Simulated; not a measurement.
# GeP: pressure against volume

GeP, I4mm, a = 3.567 Å, c = 5.742 Å. The structure is a COD entry; whether it is the stable form wasn't checked. The program: PBE, PAW, 420 eV, Γ-centred 16×16×16 mesh on 2 atoms, Gaussian smearing 0.10 eV; no spin polarisation. Shape and atoms are relaxed at each volume; pressure is positive in compression.

```
V (Å³/atom) P (GPa)
     16.069    12.76
     16.617     8.66
     17.165     5.30
     17.712     2.43
     18.260     0.01
     18.808    -1.99
     19.356        ?
     20.086    -5.60
```

**Question.** Take V0 = 18.260 Å³/atom, count pressures from its P0 = 0.01 GPa, fit the third-order Birch–Murnaghan form to the other rows, and predict the missing pressure.

**Answer.** With the Eulerian strain f = ½[(V0/V)^(2/3) − 1] and y = (P − P0)/[3f(1 + 2f)^(5/2)], the form is the line y = B0 + 1.5 B0 (B0′ − 4) f. Rows (f, y): 0.04448, 77.2; 0.03244, 76.0; 0.02104, 75.6; 0.01026, 74.7; -0.00976, 71.8; -0.03078, 71.2. Means f = 0.01128, y = 74.417; Σ(Δf)² = 0.003858, ΣΔfΔy = 0.3275; the slope is their ratio. y = 73.46 + 84.89 f GPa, so B0 = 73.5 GPa and B0′ = 4 + 2 × (84.89)/(3 × 73.46) = 4.77. At V = 19.356, f = -0.01906, y = 71.84 and P = -3.72 GPa. The run gave -3.69 GPa, so the fit is 0.03 GPa too low, within twice the rms miss on the fitted rows (0.02 GPa).

Wall time of the runs with 2 atoms in the input, where recorded: PBE cell relaxation, 27 s on 4 threads of Intel Xeon at 2.3 GHz; PBE fixed-volume relaxation (7 runs), 1.8 to 2.5 min each on one thread (processor not recorded). This isn't a like-for-like benchmark. Some hosts were shared with other jobs. The program was a development build.
